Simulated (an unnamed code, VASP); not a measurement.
# Si23AsO48 (As_Si): VASP beside the unnamed code, part 2 of 2

One calculation is typed for both programs; each brings its own data sets. How far apart do they land? Of the first pair: The structure shown is the start of the unnamed-code relaxation below; VASP solves that cell, so the two are compared at the walk's first step.

VASP 6.6.1 and the unnamed code.

So far: Starting point; the unnamed code: relaxation, r2SCAN.

## Step 3: VASP: single point, r2SCAN, start cell, pair 1

Level of this step: r2SCAN, spin-polarised from a ferromagnetic start; plane waves and PAW (Si, O, As) (VASP).

The same cell, functional and mesh now go to VASP, with its own data sets.

Lines of VASP's logs that name or quote its potential files are left out.

The input, INCAR:

```
SYSTEM = Si23AsO48
PREC = Accurate
ENCUT = 580
EDIFF = 1E-06
NELM = 200
ISMEAR = 0
SIGMA = 0.01
LREAL = Auto
ALGO = Normal
METAGGA = R2SCAN
LASPH = .TRUE.
NBANDS = 242
ISPIN = 2
MAGMOM = -0 0 -0 -0 0 0 -0 -0 -0 -0 0 0 0 -0 -0 -0 -0 -0 -0 0 0 0 -0 0.2 -0 0.01 0 -0 0.03 0 0.03 -0 0.2 0.01 0 -0 0 0 0 0 0 0 -0 0 0 0 0 0 0 0 0 0 -0 0 0 0 -0 -0 0 0 -0 0 0 0 0 0 0 0 0 0 -0 0.11
LORBIT = 11
LWAVE = .FALSE.
LCHARG = .FALSE.
ISIF = 2
ISYM = 0
NUPDOWN = 1
GGA_COMPAT = .FALSE.
LMIXTAU = .TRUE.
```

The input, POSCAR:

```
Si23AsO48
1.0
    9.8422041343      0.0000000000      0.0000000000
   -4.9211020672      8.5235988096      0.0000000000
    0.0000000000      0.0000000000     10.8330695259
Si O As
23 48 1
Direct
    0.2664494766      0.2683238678      0.9959708557
    0.9975543712      0.2350037871      0.3294477148
    0.2376617891      0.9986892860      0.1695164972
    0.9951174495      0.2301900927      0.8352585551
    0.2346529114      0.9950695709      0.6659361857
    0.2654079143      0.7703857428      0.0011302429
    0.9991599470      0.7293919081      0.3350172351
    0.2358599219      0.4958504142      0.1657591134
    0.2634082052      0.7607717286      0.4972944175
    0.9961536348      0.7293263255      0.8352040923
    0.2353381102      0.4962708938      0.6640975564
    0.7615374680      0.2667602090      0.9983038972
    0.4968343488      0.2323835324      0.3294763309
    0.7374898565      0.0055728808      0.1652392238
    0.7656680752      0.2622316054      0.4965399684
    0.4942428601      0.2316654085      0.8324497483
    0.7344593304      0.9995998169      0.6620646145
    0.7610367761      0.7643148329      0.0028283766
    0.4991021170      0.7290982528      0.3325133280
    0.7388555885      0.4988794164      0.1659872113
    0.7659608098      0.7676840670      0.4957512723
    0.5025246856      0.7372221688      0.8372783889
    0.7313252934      0.4983277715      0.6705541751
    0.1394002082      0.2094285571      0.3897557373
    0.2982096047      0.4299274381      0.0563481106
    0.0749480686      0.3629701572      0.2237771108
    0.2050019046      0.1376379891      0.1103568104
    0.3648367354      0.0668443005      0.2754025526
    0.4259929675      0.2972106098      0.4414729351
    0.1303808901      0.2038279885      0.8890848505
    0.2956596718      0.4243610100      0.5588622860
    0.0766619583      0.3678896755      0.7227381843
    0.2054856308      0.1330034444      0.6121544761
    0.3694339352      0.0766259669      0.7718822426
    0.4333939039      0.2974502973      0.9399131959
    0.1380665333      0.7110171578      0.3950799900
    0.2888238001      0.9241291356      0.0564050659
    0.0743910996      0.8708745174      0.2238461587
    0.2022077321      0.6294093751      0.1061804318
    0.3648432044      0.5763996065      0.2725447292
    0.4302645702      0.7989831704      0.4397001227
    0.1334277936      0.7068765359      0.8967660529
    0.2935022992      0.9329630802      0.5581272220
    0.0735074696      0.8705941194      0.7276382729
    0.2100145971      0.6360190245      0.6039558764
    0.3664217052      0.5702847012      0.7703138044
    0.4222418315      0.7913016732      0.9420102009
    0.6379313051      0.2058730167      0.3953223036
    0.7918758856      0.4314704484      0.0568385533
    0.5731434585      0.3613316474      0.2272236871
    0.7065810009      0.1393729370      0.1090317012
    0.8628162410      0.0748473754      0.2726184848
    0.9273057247      0.2970392033      0.4381772856
    0.6391483143      0.2090355306      0.8951250591
    0.7876339081      0.4250205906      0.5580833748
    0.5768818762      0.3705637807      0.7245673981
    0.7068605054      0.1355961286      0.6031782575
    0.8610355811      0.0684245016      0.7716622680
    0.9327747134      0.2959985631      0.9384639299
    0.6335123835      0.7054934347      0.3877789199
    0.7926704624      0.9253572553      0.0630826746
    0.5676117640      0.8660580073      0.2240889338
    0.7037805395      0.6300000880      0.1106054934
    0.8652433675      0.5698442769      0.2785629680
    0.9222274946      0.7903612254      0.4421658135
    0.6366669440      0.7041682902      0.8894172586
    0.7941063992      0.9232274038      0.5590493983
    0.5683156211      0.8604611930      0.7277203364
    0.7046659413      0.6322703732      0.6119057931
    0.8602695595      0.5713963208      0.7755843328
    0.9311534339      0.7981230877      0.9384294983
    0.2616332995      0.2649145098      0.5032394546
```

The input, KPOINTS:

```
Points of the shifted mesh
1
Reciprocal
 0.2500000000  0.2500000000  0.2500000000 1
```

The projector-augmented-wave data sets are Si, O and As (PBE family, release 64).

Launch:

```console
$ export OMP_NUM_THREADS=3
$ mpirun -np 1 vasp_std
```

Numbers of over 12 decimals in the logs are rounded to 6 here.

What it wrote:

```text
[banner, memory and clock lines left out]
running    1 mpi-ranks, on    1 nodes
[...]
Offloading initialized ...    1 GPUs detected
[...]
|                                                                             |
|               ----> ADVICE to this user running VASP <----                  |
|                                                                             |
|     You enforced a specific xc type in the INCAR file but a different       |
|     [... a line on the potential file left out ...]
|     I HOPE YOU KNOW WHAT YOU ARE DOING!                                     |
|                                                                             |

 LDA part: xc-table for (None), standard interpolation
 POSCAR, INCAR and KPOINTS ok, starting setup
[...]
entering main loop
       N       E                     dE             d eps       ncg     rms          rms(c)
DAV:   1     0.247191251258E+04    0.24719E+04   -0.21926E+05   976   0.164E+03
DAV:   2    -0.674582573095E+03   -0.31465E+04   -0.30738E+04  1156   0.365E+02
DAV:   3    -0.895392707607E+03   -0.22081E+03   -0.21957E+03  1160   0.101E+02
DAV:   4    -0.899138686181E+03   -0.37460E+01   -0.37281E+01  1152   0.136E+01
[...]
DAV:  17    -0.707742744226E+03    0.58037E-05   -0.17379E-05  1176   0.155E-02    0.569E-03
DAV:  18    -0.707742743221E+03    0.10052E-05   -0.58433E-06  1096   0.833E-03    0.543E-03
DAV:  19    -0.707742742692E+03    0.52875E-06   -0.58268E-07   736   0.381E-03
   1 F= -.70774274E+03 E0= -.70774274E+03  d E =-.243900E-24  mag=     1.0000
```

OUTCAR, selected parts (step 3):

```text
  Total       21.7474900     23.6595054     27.2014116      6.1483071     16.3902405      4.5929673
  in kB       38.3400632     41.7108793     47.9551359     10.8392501     28.8954198      8.0972406
  external PRESSURE =      42.6686928 kB  Pullay stress =       0.0000000 kB

 POSITION                                       TOTAL-FORCE (eV/Angst)
 -----------------------------------------------------------------------------------
      1.30200      2.28709     10.78942         0.210561     -1.533627      0.654909
      8.66166      2.00308      3.56893         0.692813      0.107256      1.450658
     -2.57554      8.51243      1.83638        -1.674301      1.184223     -2.357971
      8.66136      1.96205      9.04841         0.597520      0.661309     -3.050292
     -2.58734      8.48157      7.21413        -0.780590      0.781539      1.208968
     -1.17895      6.56646      0.01224         0.672997     -3.771446      0.164122
      6.24452      6.21704      3.62927        -0.616782      2.587445     -0.384027
     -0.11875      4.22643      1.79568        -0.913966      1.520206     -1.136259
     -1.15132      6.48451      5.38722         1.504059      3.371527      1.814022
      6.21526      6.21648      9.04782         0.543571      1.621612     -0.835358
     -0.12595      4.23001      7.19422        -0.738417      2.313741      1.012921
      6.18245      2.27376     10.81470         3.232726      1.205902      1.369678
      3.74636      1.98074      3.56924         1.703283     -0.439421      3.006018
      7.23110      0.04750      1.79005        -2.128696     -1.985920      0.493058
[...]
-----------------------------------------------------------------------------------
    total drift:                               -0.011141      0.014772      0.039380

  FREE ENERGIE OF THE ION-ELECTRON SYSTEM (eV)
  ---------------------------------------------------
  free  energy   TOTEN  =      -707.7427426918 eV

  energy  without entropy=     -707.7427426918  energy(sigma->0) =     -707.74274269

 magnetization (x)
# of ion       s       p       d       tot
------------------------------------------
    1        0.001   0.000   0.000   0.001
    2        0.012   0.008   0.000   0.020
    3        0.001   0.000   0.000   0.001
    4        0.001   0.000   0.000   0.001
    5        0.010   0.007   0.000   0.017
    6        0.001   0.000   0.000   0.001
    7        0.000   0.000   0.000   0.001
    8        0.001   0.000   0.000   0.001
    9        0.001   0.000   0.000   0.001
   10        0.001   0.001   0.000   0.002
   11        0.007   0.004   0.000   0.011
   12        0.001   0.000   0.000   0.001
   13        0.010   0.006   0.000   0.016
[...]
--------------------------------------------------
tot          0.359   0.202  -0.002   0.560

[... 3 further parts left out ...]
[key lines of the parts left out:]
E-fermi :   1.0175
```

The run ends at a pressure of 4.27 GPa, with forces up to 8.8 eV/Å.

## Step 4: Comparison

Known differences besides the potentials themselves: VASP starts from the moments at which the unnamed code ended; VASP keeps PBE cores, the unnamed code makes them for the functional; fixed occupations in the unnamed code, narrow Gaussian smearing in VASP; the data sets hold 395 valence electrons in the unnamed code (on its PAW soft_1 files) and 385 in VASP; the cutoff is 500 eV in the unnamed code and 580 eV in VASP (PREC = Accurate, projectors in real space). Total energies have different zeros and are not compared.

Forces on 7 of the 72 atoms, those with the largest forces and the largest differences (eV/Å; atoms numbered as in POSCAR):

```
atom         unnamed x, y, z            VASP x, y, z
 O24  -4.234, -1.668, -4.960  -4.610, -1.848, -5.469
 O29    4.725, 0.633, -2.533    5.243, 0.711, -2.780
 O31    -1.693, 7.341, 2.228    -1.965, 8.141, 2.599
 O33    0.010, -2.899, 3.706    0.078, -3.272, 4.087
 O48  -3.407, -0.764, -2.956  -3.438, -0.756, -2.974
 O56   -2.262, -3.882, 2.650   -2.254, -3.901, 2.664
As72   1.507, -3.944, -0.831   1.555, -4.262, -0.820
```

The forces differ by 98 meV/Å r.m.s., which is 5.6 % of the r.m.s. force of 1.739 eV/Å (both taken over all components). Moments aren't recorded for both runs of this pair, so they may hold unlike magnetic states.

## Step 5: unnamed code: relaxation, r2SCAN

This run makes the geometry at which the two programs are then compared.

The structure compared here is the end of the unnamed-code relaxation.

This is the run of step 2 again, met here at its other cell.

## Step 6: VASP: single point, r2SCAN, relaxed atoms in a fixed cell, pair 2

The same cell, functional and mesh now go to VASP, with its own data sets.

INCAR is that of step 3.

The input, POSCAR:

```
Si23AsO48
1.0
    9.8422041312     -0.0000000051      0.0000000000
   -4.9211020600      8.5235988101      0.0000000000
    0.0000000000      0.0000000000     10.8330695200
Si O As
23 48 1
Direct
    0.2664126151      0.2664957139      0.9996454165
    0.9987359070      0.2425816324      0.3176988793
    0.2356535052      0.9996959981      0.1647442095
    0.9996105243      0.2355796828      0.8344638673
    0.2424134233      0.9988943992      0.6814307865
    0.2691668713      0.7696659651      0.9966097489
    0.9986335724      0.7356771938      0.3322380617
    0.2305564327      0.5025687858      0.1644647381
    0.2634574134      0.7687968420      0.5019048666
    0.9971885581      0.7307623772      0.8352413409
    0.2319804976      0.4976304721      0.6639735064
    0.7695568584      0.2692523330      0.0025227500
    0.4976699286      0.2320148258      0.3351565697
    0.7304910499      0.9972541984      0.1639105990
    0.7688742738      0.2636269333      0.4973461940
    0.5024438088      0.2307437954      0.8347022338
    0.7355978279      0.9986925351      0.6669585879
    0.7604872880      0.7605891507      0.9995849523
    0.4942252443      0.7345790873      0.3342031870
    0.7307561309      0.4993135915      0.1693318947
    0.7627475828      0.7628722457      0.4995537803
    0.4992094900      0.7307990719      0.8298114748
    0.7344799574      0.4943767394      0.6649613488
    0.1590684575      0.2400724651      0.3473329399
    0.2932714561      0.4273278295      0.0618228215
    0.0553979477      0.3759836645      0.2118434158
    0.2077502499      0.1331691929      0.1050210052
    0.3633867976      0.0703365772      0.2753949040
    0.4265617860      0.2869081560      0.4484949493
    0.1330082670      0.2076294934      0.8943082577
    0.2868157025      0.4265861079      0.5505461174
    0.0703710770      0.3632352533      0.7237704094
    0.2400948229      0.1592632019      0.6516217854
    0.3757687849      0.0556360700      0.7873301961
    0.4272580272      0.2934901001      0.9373806355
    0.1315706488      0.7085941688      0.3950232068
    0.2987396027      0.9321479853      0.0565413046
    0.0729660265      0.8630782091      0.2221777789
    0.2122882135      0.6420354585      0.1053714401
    0.3562184079      0.5732256966      0.2764282355
    0.4258306833      0.7992301818      0.4409563052
    0.1340360915      0.7054187291      0.8921116082
    0.2885055147      0.9306042660      0.5621904551
    0.0729912795      0.8657824890      0.7307907327
    0.2074318781      0.6361930434      0.6084657137
    0.3652928887      0.5682089215      0.7700494418
    0.4288846982      0.7929731082      0.9361500756
    0.6363207110      0.2076252648      0.3907336521
    0.7930056964      0.4290099058      0.0630271701
    0.5681715836      0.3652916407      0.2290404020
    0.7051294952      0.1340526583      0.1069638632
    0.8654752929      0.0732196300      0.2683732993
    0.9307255671      0.2887208960      0.4371014394
    0.6419135065      0.2124591744      0.8937721817
    0.7992489187      0.4259824435      0.5582945798
    0.5731138018      0.3564020834      0.7227357438
    0.7086555327      0.1317487760      0.6042251363
    0.8629947862      0.0728902430      0.7770428461
    0.9320041368      0.2987079892      0.9426049812
    0.6279658164      0.7063834145      0.3949858003
    0.7867212943      0.9236417537      0.0556652890
    0.5695380394      0.8641669133      0.2254074186
    0.7006781094      0.6319123811      0.1091904781
    0.8618147150      0.5723360279      0.2767921454
    0.9256938645      0.7976316550      0.4368201447
    0.6318877683      0.7007992049      0.8899259995
    0.7975126062      0.9257947431      0.5623107680
    0.5722266431      0.8618963209      0.7223704102
    0.7062838223      0.6280866463      0.6041160983
    0.8640743486      0.5698052081      0.7737513292
    0.9236010687      0.7869209485      0.9435584810
    0.2401489393      0.2402124818      0.4994663490
```

KPOINTS is that of step 3.

What it wrote:

```text
[banner, memory and clock lines left out]
running    1 mpi-ranks, on    1 nodes
[...]
Offloading initialized ...    1 GPUs detected
[...]
[... a notice as in an earlier step ...]

 LDA part: xc-table for (None), standard interpolation
 POSCAR, INCAR and KPOINTS ok, starting setup
[...]
entering main loop
       N       E                     dE             d eps       ncg     rms          rms(c)
DAV:   1     0.245447115304E+04    0.24545E+04   -0.21906E+05   976   0.164E+03
DAV:   2    -0.679230057032E+03   -0.31337E+04   -0.30561E+04  1164   0.363E+02
DAV:   3    -0.900123803322E+03   -0.22089E+03   -0.21972E+03  1152   0.101E+02
DAV:   4    -0.903676525204E+03   -0.35527E+01   -0.35402E+01  1160   0.136E+01
[...]
DAV:  16    -0.714214532636E+03    0.65068E-05   -0.12516E-05  1168   0.140E-02    0.443E-03
DAV:  17    -0.714214530671E+03    0.19657E-05   -0.26128E-06   832   0.101E-02    0.404E-03
DAV:  18    -0.714214529736E+03    0.93494E-06   -0.23967E-06   784   0.697E-03
   1 F= -.71421453E+03 E0= -.71421453E+03  d E =-.663167E-28  mag=     1.0000
```

Hardware: 1 × NVIDIA H100 80GB HBM3 (shared with other runs) with 1 MPI rank × 3 threads of AMD EPYC 7R13 (Zen 3), shared host.

Parts of OUTCAR (step 6):

```text
  Total        0.5547502     -0.8579042      5.3513977     -1.2514853     -2.8330711      4.8663131
  in kB        0.9780051     -1.5124551      9.4343267     -2.2063247     -4.9946051      8.5791396
  external PRESSURE =       2.9666256 kB  Pullay stress =       0.0000000 kB

 POSITION                                       TOTAL-FORCE (eV/Angst)
 -----------------------------------------------------------------------------------
      1.31063      2.27150     10.82923         0.009570      0.010743     -0.002370
      8.63599      2.06767      3.44165        -0.024769     -0.013281      0.019616
     -2.60026      8.52101      1.78469        -0.011533      0.000141      0.013248
      8.67906      2.00799      9.03981         0.009933     -0.009671     -0.009425
     -2.52978      8.51418      7.38199         0.003571     -0.030138     -0.017521
     -1.13841      6.56032     10.79634         0.009947      0.019974     -0.000062
      6.20841      6.27062      3.59916         0.011274     -0.016770      0.003438
     -0.20401      4.28369      1.78166        -0.011623      0.009579      0.010395
     -1.19033      6.55292      5.43717         0.006009      0.014396     -0.000514
      6.21838      6.22873      9.04823         0.004450     -0.027616     -0.003558
     -0.16569      4.24160      7.19287        -0.029200      0.000436     -0.000989
      6.24912      2.29500      0.02733         0.008042      0.020298      0.000280
      3.75640      1.97760      3.63077         0.023679     -0.013915     -0.000331
      2.28205      8.50019      1.77565        -0.026815     -0.005319      0.000127
[...]
-----------------------------------------------------------------------------------
    total drift:                                0.003703      0.009125      0.011803

  FREE ENERGIE OF THE ION-ELECTRON SYSTEM (eV)
  ---------------------------------------------------
  free  energy   TOTEN  =      -714.2145297356 eV

  energy  without entropy=     -714.2145297356  energy(sigma->0) =     -714.21452974

 magnetization (x)
# of ion       s       p       d       tot
------------------------------------------
    1       -0.000  -0.000   0.000  -0.000
    2       -0.001   0.000   0.000  -0.001
    3       -0.000   0.000   0.000  -0.000
    4       -0.000   0.000   0.000  -0.000
    5       -0.001   0.000   0.000  -0.001
    6        0.000   0.000   0.000   0.000
    7       -0.000  -0.000   0.000  -0.000
    8       -0.000  -0.000   0.000  -0.000
    9       -0.000  -0.000   0.000  -0.000
   10       -0.000  -0.000   0.000  -0.000
   11       -0.000   0.000   0.000   0.000
   12        0.000   0.000   0.000   0.000
   13       -0.000   0.000   0.000   0.000
[...]
--------------------------------------------------
tot          0.184   0.587   0.012   0.783

[... 1 part as in an earlier step ...]

[... 2 further parts left out ...]
[key lines of the parts left out:]
E-fermi :   0.6932
```

The run ends at a pressure of 0.30 GPa, with forces up to 0.23 eV/Å.

## Step 7: Comparison

What differs besides the data sets and the points named for the pairs above, as far as they apply: the data sets hold 395 valence electrons in the unnamed code (on its PAW soft_1 files) and 385 in VASP; site moments are counted in spheres of each program's own size. Total energies have different zeros and are not compared.

Both answers:

```
                             quantity  unnamed  VASP  difference
total moment, fixed by the input (μB)    1.00  1.00        0.00
                  moment on As72 (μB)    0.11  0.24       -0.14
                   moment on O24 (μB)    0.20  0.22       -0.01
                   moment on O33 (μB)    0.20  0.22       -0.01
```

Forces on 7 of the 72 atoms, those with the largest forces and the largest differences (eV/Å; atoms numbered as in POSCAR):

```
atom        unnamed x, y, z           VASP x, y, z
 Si2   -0.004, 0.000, 0.009  -0.025, -0.013, 0.020
 Si5  0.004, -0.006, -0.005  0.004, -0.030, -0.018
 O24   0.005, -0.002, 0.010  0.037, -0.003, -0.015
 O29   0.008, 0.000, -0.007   0.148, 0.046, -0.047
 O31   -0.003, 0.009, 0.004   -0.035, 0.152, 0.044
 O33  -0.009, 0.002, -0.007   -0.024, 0.029, 0.015
As72  -0.006, -0.009, 0.005  -0.115, -0.194, 0.012
```

The forces differ by 23 meV/Å r.m.s., where the r.m.s. force is 0.004 eV/Å in the unnamed code and 0.024 eV/Å in VASP: the atoms lie near their places of rest in the unnamed code, so a percentage would say little (all taken over all components).

## Step 8: What came out

```yaml
r_m_s_force_difference_single_point_r2scan_start_cell_pair_1: 5.6 % of the r.m.s. force
r_m_s_force_difference_single_point_r2scan_relaxed_atoms_in_a_fixed_cell_pair_2: 23 meV/Å
```

**Reading.** The r.m.s. force difference is 23 meV/Å (single point, r2SCAN, relaxed atoms in a fixed cell, pair 2), beyond the 12 meV/Å picked in this series as the mark of a large difference. The data sets hold unlike numbers of valence electrons (395 in the unnamed code and 385 in VASP), so part of the differences may come from the potentials. What causes the difference of the single point, r2SCAN, start cell, pair 1 pair stays open here. What causes the difference of the single point, r2SCAN, relaxed atoms in a fixed cell, pair 2 pair stays open here. How closely two codes agree says nothing of how well the functional describes the real material.

[Lines on the potential files, build, host, timing and source positions are cut from VASP's logs without a mark.]

[Logs are printed without paths, hosts, clocks, repeated set-up lines and the standing remarks that a program may print on its own settings, such as how far it seeks lower states.]

[Hosts, paths, dates, database ids (printed as entryN), source tags and the programs' standing remarks are cut or masked in the printed files.]

[VASP runs that did not converge can be left out without a line of their own.]
